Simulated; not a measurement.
# ZrO2 (P4_2/nmc): settings compared, part 2 of 2

Earlier steps stand in the parts before.

## (3) Relaxation of cell and atoms, SVWN5

Contents of input.yaml:

```yaml
crystal:
  lattice:
    - [3.5961, 0.0, 0.0]
    - [0.0, 3.5961, 0.0]
    - [0.0, 0.0, 5.177]
  atoms:
    - { symbol: Zr, position: [0.5, 0.5, 0.5] }
    - { symbol: Zr, position: [0.0, 0.0, 0.0] }
    - { symbol: O, position: [0.5, 0.0, 0.797] }
    - { symbol: O, position: [0.5, 0.0, 0.297] }
    - { symbol: O, position: [0.0, 0.5, 0.703] }
    - { symbol: O, position: [0.0, 0.5, 0.203] }
hamiltonian:
  xc: { exchange: slater, correlation: vwn5 }
  pseudopotentials: { kind: paw }
kpoints:
  mp_grid: { grid: [7, 7, 5] }
scf:
  occupations: { method: fermi_dirac, width: 0.05 }
output:
  forces: true
  stress: true
  write_density: true
  write_potential: true
  elf: true
  volumetric_format: npy
relax:
  f_tol: 0.01
  max_steps: 40
  cell: { stress_tol: 0.05 }
```

Potentials or basis: built-in PAW.

On the command line:

```sh
$ dft run input.yaml --threads 2 --pin off --max-ram 5120MiB --backend cpu --events-out ev --progress --plain --runs-dir out
```

The log of the run:

```text
Warning: RAYON_NUM_THREADS=2 ignored (pool sized by the plan → 2); use --threads N
Engine: dft, x86_64-unknown-linux-gnu
Pseudopotentials: kind: paw
Pseudopotential: Zr, paw, valence charge 12, recommended cutoff 420 eV (normal), Zr.paw
Pseudopotential: O, paw, valence charge 6, recommended cutoff 420 eV (normal), O.paw
Functional definition: unnamed
  exchange = slater_x
  correlation = vwn5_c
Crystal: 6 atoms, lattice volume = 66.949 Å³
Basis set: ecut = 420 eV, 1297 PW (Γ)
Bands: 30, of which v1, the nominal top of the filled ones, is band 24 counted from 1 (23 counted from 0)
Symmetry: 16 space group operations
Space group: P42/nmc (ITA 137), of the structure as read, at distance tolerance 4.1e-5 Å
k-points: 30 of 245
Non-local potential: Zr, projectors of the file, l = 0: 3, l = 1: 2, l = 2: 2, l = 3: 2
Non-local potential: O, projectors of the file, l = 0: 2, l = 1: 2, l = 2: 1
PAW form: soft (Blöchl's): semilocal exchange-correlation on the pseudo side does not see the compensation charge
PAW frozen core: Zr, regenerated for the run's functional, and the local potential with it (the file was generated under x = pbe(κ = 0.804, μ = 0.2195149727645171), c = pbe(β = 0.06672455060314922))
[... 132 lines left out ...]
  atom   6  O      0.00000000     0.00000000     0.00027337
  max |Σ_I F_I| component: 0.00e0 eV/Å
--- Stress (GPa, compression-positive) ---
       -0.013570       0.000000       0.000000
        0.000000      -0.013570       0.000000
        0.000000       0.000000      -0.020223
  P = ⅓ Tr σ = -0.0158 GPa (-0.158 kbar)
--- Band table (eV; the first three rows and the last of 30) ---
  k-point 0: bands = ["-35.5673", "-35.4977", "-14.3195", "-13.6870", "-13.6870", "-13.5139", "-13.4977", "-13.4977", "-5.9808", "-4.6322", "-3.7699", "-3.4848", "6.1763", "6.6024", "6.7337", "6.7337", "8.9578", "8.9578", "10.2600", "10.2600", "11.0567", "11.3920", "11.3920", "11.4106", "15.5091", "16.0096", "16.5347", "16.8923", "18.3731", "18.5499"]
  k-point 1: bands = ["-35.5607", "-35.5044", "-14.2531", "-13.6692", "-13.6692", "-13.6040", "-13.5160", "-13.5160", "-5.7806", "-4.5373", "-4.0093", "-3.6067", "6.5357", "6.8575", "6.8575", "6.9985", "8.5102", "8.5102", "10.3439", "10.6289", "10.6289", "10.8324", "11.4266", "11.4266", "15.6197", "16.1774", "16.6321", "16.7322", "18.8325", "19.1390"]
  k-point 2: bands = ["-35.5434", "-35.5218", "-14.0705", "-13.8242", "-13.6227", "-13.6227", "-13.5635", "-13.5635", "-5.2549", "-4.5869", "-4.2752", "-3.9201", "7.2198", "7.2198", "7.5238", "7.8122", "7.8122", "8.0603", "8.9170", "9.4874", "11.0404", "11.0404", "11.4792", "11.4792", "15.9266", "16.3476", "16.5394", "16.7381", "19.7992", "20.0858"]
  k-point 29: bands = ["-35.4943", "-35.4933", "-14.1707", "-14.1532", "-14.0113", "-13.9762", "-13.6794", "-13.6788", "-4.1767", "-4.1394", "-3.9600", "-3.8994", "6.8286", "6.8985", "7.6898", "7.7881", "9.0476", "9.2524", "9.5710", "9.8682", "10.4487", "10.4626", "11.3479", "11.4195", "16.6787", "16.7348", "16.9502", "16.9897", "18.3732", "18.5462"]
--- Relaxed structure (7 steps of the walk, 6 accepted, 2 SCFs on fresh bases) ---
  F+E_penalty+E_count = -10388.35583953 eV   max|allowed force component| = 2.734e-4 eV/Å   (the final SCF, on the basis selected at the relaxed cell)
  cell:  # Å, volume = 64.6441 Å³
    - [3.556821309056399, -4.743858346182025e-34, 0.0]
    - [-4.317444112817349e-34, 3.556821309056399, 0.0]
    - [0.0, 0.0, 5.109807670378566]
  atoms:
    - { symbol: Zr, position: [0.5, 0.5, 0.5] }
    - { symbol: Zr, position: [-4.532740560997299e-36, 2.5104409260908117e-36, 5.933757302251489e-20] }
    - { symbol: O, position: [0.5, -8.368136420302717e-37, 0.7928424486571037] }
    - { symbol: O, position: [0.5, -8.368136420302717e-37, 0.29284244865710374] }
    - { symbol: O, position: [1.7224414131789742e-35, 0.5, 0.7071575513428964] }
    - { symbol: O, position: [-7.879995129118376e-36, 0.5, 0.20715755134289632] }
```

rho_z.tsv:

```text
# z_ang	rho[e/angstrom^3]
# format = dft-planar-average/11
# lattice	3.556821309	-0.000000000	0.000000000
# lattice	-0.000000000	3.556821309	0.000000000
# lattice	0.000000000	0.000000000	5.109807670
# sites	6
# site	40	1.778410655	1.778410655	2.554903835
# site	40	-0.000000000	0.000000000	0.000000000
# site	8	1.778410655	-0.000000000	4.051272426
# site	8	1.778410655	-0.000000000	1.496368590
# site	8	-0.000000000	1.778410655	3.613439080
# site	8	-0.000000000	1.778410655	1.058535245
0.000000	6.911233e-1
0.141939	6.894823e-1
0.283878	6.756436e-1
0.425817	6.447185e-1
0.567756	6.268439e-1
0.709696	6.614198e-1
0.851635	7.472151e-1
0.993574	8.537741e-1
1.135513	9.461099e-1
1.277452	9.839588e-1
1.419391	9.461099e-1
1.561330	8.537741e-1
1.703269	7.472151e-1
1.845208	6.614198e-1
1.987147	6.268439e-1
2.129087	6.447185e-1
2.271026	6.756436e-1
2.412965	6.894823e-1
2.554904	6.911233e-1
2.696843	6.894823e-1
2.838782	6.756436e-1
2.980721	6.447185e-1
3.122660	6.268439e-1
3.264599	6.614198e-1
3.406538	7.472151e-1
3.548478	8.537741e-1
3.690417	9.461099e-1
3.832356	9.839588e-1
3.974295	9.461099e-1
4.116234	8.537741e-1
4.258173	7.472151e-1
4.400112	6.614198e-1
4.542051	6.268439e-1
4.683990	6.447185e-1
4.825929	6.756436e-1
4.967869	6.894823e-1
```

v_z.tsv:

```text
# z_ang	v_es[eV]	v_tot[eV]
# format = dft-planar-average/11
# xc	{"exchange":"slater","correlation":"vwn5","exx":null}
# density_cutoff_ev	1680
# datasets	Zr=:simpson_from_first_knot:soft:shift=-1685911	O=:simpson_from_first_knot:soft:shift=-567260
# lattice	3.556821309	-0.000000000	0.000000000
# lattice	-0.000000000	3.556821309	0.000000000
# lattice	0.000000000	0.000000000	5.109807670
# sites	6
# site	40	1.778410655	1.778410655	2.554903835
# site	40	-0.000000000	0.000000000	0.000000000
# site	8	1.778410655	-0.000000000	4.051272426
# site	8	1.778410655	-0.000000000	1.496368590
# site	8	-0.000000000	1.778410655	3.613439080
# site	8	-0.000000000	1.778410655	1.058535245
0.000000	1.564493e0	-9.974591e0
0.141939	2.006167e0	-9.573987e0
0.283878	3.281903e0	-8.411881e0
0.425817	4.748704e0	-7.112642e0
0.567756	5.924786e0	-6.144689e0
0.709696	7.008327e0	-5.304416e0
[... 28 lines left out ...]
4.825929	3.281903e0	-8.411881e0
4.967869	2.006167e0	-9.573987e0
```

Wall time 13 s (2 threads of AMD EPYC 7B13 (Zen 3), shared host); peak memory 0.48 GiB.

Results:

| Quantity | Value |
| --- | --- |
| Free energy | -10388.3558 eV |
| Relaxed volume | 10.77 Å³/atom |
| Relaxed cell | a = 3.557 Å, b = 3.557 Å, c = 5.110 Å, α = 90.00°, β = 90.00°, γ = 90.00° |
| Space group after relaxing (to 0.05 Å) | P4_2/nmc (No. 137) |
| Energy gained by relaxing | 8.9 meV/atom |
| Ionic steps | 8 |
| Pressure after relaxing | 0.0 GPa |
| Band gap on the k mesh | 3.99 eV, indirect (least direct gap 4.10 eV) |

Step by step:
```
step  energy change (eV)  largest force (eV/Å)  volume (Å³)
   1              0.0000                0.0805        66.95
   2             -0.0636                0.0624        64.35
   3             -0.0638                0.0348        64.85
   4             -0.0653                0.0111        64.71
   5             -0.0652                0.0006        64.74
   6             -0.0534                0.0008        64.74
   7             -0.0541                0.0002        64.64
   8             -0.0534                0.0003        64.64
```

Final structure:
```
Zr O
1.0
     3.55682    0.00000    0.00000
     0.00000    3.55682    0.00000
     0.00000    0.00000    5.10981
Zr O
2 4
Direct
  0.50000 0.50000 0.50000
  0.00000 0.00000 0.00000
  0.50000 0.00000 0.79284
  0.50000 0.00000 0.29284
  0.00000 0.50000 0.70716
  0.00000 0.50000 0.20716
```

Levels at points of the mesh, in eV from the valence-band top:
```csv
k point,band 20,band 21,band 22,band 23,band 24,band 25,band 26,band 27,band 28,band 29
"(0.00, 0.00, 0.00)",-1.26,-0.46,-0.13,-0.13,-0.11,3.99,4.49,5.01,5.37,6.85
```

Caveat: odd divisions of the mesh miss points on the zone boundary, where band edges often lie, so the gap on the mesh can be too wide; the plane-wave basis is chosen anew once the cell has moved, so the energies of steps on either side of that aren't comparable; the pressure holds a Pulay correction of +1.0 GPa for the finite cutoff; the PAW data sets come from PBE, with cores solved anew for the run's functional, which leaves a small shift of forces and pressure.
